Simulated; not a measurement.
## Field gradients at the nuclei in K₂Si₃SnO₉

The cell is a computed structure from the Materials Project (it need not be an observed phase), taken as it stands.

```cif
data_K2Si3SnO9
_symmetry_space_group_name_H-M 'R3:H'
_symmetry_Int_Tables_number 146
_cell_length_a 10.3283
_cell_length_b 10.3283
_cell_length_c 15.0102
_cell_angle_alpha 90.000
_cell_angle_beta 90.000
_cell_angle_gamma 120.000
loop_
_atom_site_label
_atom_site_type_symbol
_atom_site_symmetry_multiplicity
_atom_site_Wyckoff_symbol
_atom_site_fract_x
_atom_site_fract_y
_atom_site_fract_z
K1 K 9 b 0.8904 0.3260 0.3362
K2 K 3 a 0.0000 0.0000 0.5017
Si5 Si 9 b 0.3193 0.2117 0.6628
Si7 Si 9 b 0.6077 0.0094 0.4969
Sn11 Sn 3 a 0.0000 0.0000 0.2544
Sn12 Sn 3 a 0.0000 0.0000 0.7735
O13 O 9 b 0.8212 0.9564 0.8562
O14 O 9 b 0.9515 0.1349 0.6920
O15 O 9 b 0.1901 0.0933 0.1749
O16 O 9 b 0.0725 0.1865 0.3375
O17 O 9 b 0.7540 0.0418 0.5592
O23 O 9 b 0.9856 0.6423 0.3912
```

One atom of each set is listed; the run and its k-mesh use a cell of 30 atoms with edges of 7.78, 7.78, 7.78 Å.

Method: Kohn–Sham DFT, r2SCAN, plane waves and PAW, scalar-relativistic, 500 eV cutoff, Γ-centred 3×3×3 k-points, Fermi–Dirac smearing 0.02 eV.

Conventions: |V_zz| ≥ |V_yy| ≥ |V_xx|, η = (V_xx − V_yy)/V_zz, C_Q = eQV_zz/h. ν_Q = 3|C_Q|/[2I(2I − 1)].

41K: I = 3/2, Q = 73.40 mb; O-17: I = 5/2, Q = -25.58 mb. Quadrupole moments are those of Pyykkö's year-2017 table.

```csv
site,atoms,first shell,C_Q (MHz),η,ν_Q (MHz)
K1,3,6 O at 2.76–3.02 Å; also 2 O at 3.34–3.45 Å,-3.35,0.30,1.68
K2,1,9 O at 2.91–3.32 Å,-1.36,0.00,0.680
O13,3,"1 Si at 1.63 Å, 1 Sn at 2.08 Å, angle 129°; also 2 K at 2.76–3.34 Å",-4.84,0.60,0.726
O14,3,"1 Si at 1.62 Å, 1 Sn at 2.09 Å, angle 128°; also 2 K at 2.78–3.32 Å",-4.73,0.55,0.710
O15,3,"1 Si at 1.62 Å, 1 Sn at 2.08 Å, angle 131°; also 1 K at 2.87 Å",-4.75,0.55,0.713
O16,3,"1 Si at 1.63 Å, 1 Sn at 2.09 Å, angle 128°; also 2 K at 2.89–2.98 Å",-4.63,0.66,0.695
O17,3,"2 Si at 1.66 Å, angle 126°; also 1 K at 2.91 Å",-4.71,0.65,0.706
O23,3,"2 Si at 1.66–1.67 Å, angle 129°; also 2 K at 3.02 Å",-4.63,0.53,0.694
```

An axis of threefold or higher order runs through K2, so V_zz lies along it and η is zero. At O13, O14, O15, O16, O17 and O23 V_zz runs parallel to the line that joins its two neighbours (within 5°) in each case.

Si, Sn have no stable isotope with a ground-state quadrupole moment in the table, so these sites are left out.

At this cell the principal stresses reach 5 GPa in size with r2SCAN, which can matter for small gradients. The largest force is 0.5 eV/Å, so the atoms aren't at the calculated equilibrium and relaxing them would move these values. Without spin–orbit coupling (the program notes it for Sn) the gradients can shift by some per cent, and by up to a factor of two, as the program warns.

The run took 2.8 min of wall time (2.8 min of CPU time) and 1.6 GiB at its peak, on 1 thread of Arm Neoverse V1 (aarch64; 8 cores open to the job, memory cap 2.5 GiB, no GPU), a shared host with a load of 0.7 a core.
